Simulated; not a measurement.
# Two-dimensional strain map in TaRu

All numbers below come from an electronic-structure code, DFT r2SCAN, scalar-relativistic, plane waves, PAW. The runs took a 500 eV cutoff, a Γ-centred 20×20×18 mesh and Gaussian smearing (0.15 eV). Spin–orbit coupling is left out, which can shift energies with elements as heavy as these. No spin polarisation. Energies are free energies at this smearing, counted from the undisturbed cell; pressure is positive in compression.

Reference structure (relaxed at this level; with this scan's settings it stands at 0.1 GPa; it needn't be the usual structure):

```
CELL_PARAMETERS angstrom
3.04340 0.00000 0.00000
0.00000 3.04340 0.00000
0.00000 0.00000 3.39360
ATOMIC_POSITIONS crystal
Ta 0.50000 0.50000 0.50000
Ru 0.00000 0.00000 0.00000
```

The cell is strained by p along both x and y and by q along z, fractional coordinates fixed. Points are written (p, q).

Energy above the undisturbed cell in meV/atom (a dash: not computed):

```
 p \ q  -0.050  -0.025  0.000  0.025  0.050
-0.050       ?   245.0  170.2  123.3  101.7
-0.025   151.0       –      –      –      –
 0.000       ?       –    0.0      –   43.0
 0.050       ?       –  130.9      –  252.5
```

**Question.** Fill in the withheld energies.

**Answer.** (-0.050, -0.050): 352.3; (0.000, -0.050): 48.6; (0.050, -0.050): 62.0.

Cost: 12 of the runs behind this (r2SCAN single point; inputs of 2 atoms) took 42 to 98 s of wall time each (median 47 s), on 1 to 2 threads of Arm Neoverse N1 or Intel Xeon at 2.5 GHz (Skylake/Cascade Lake). The hosts were shared, so the times are rough. The program was a development build.
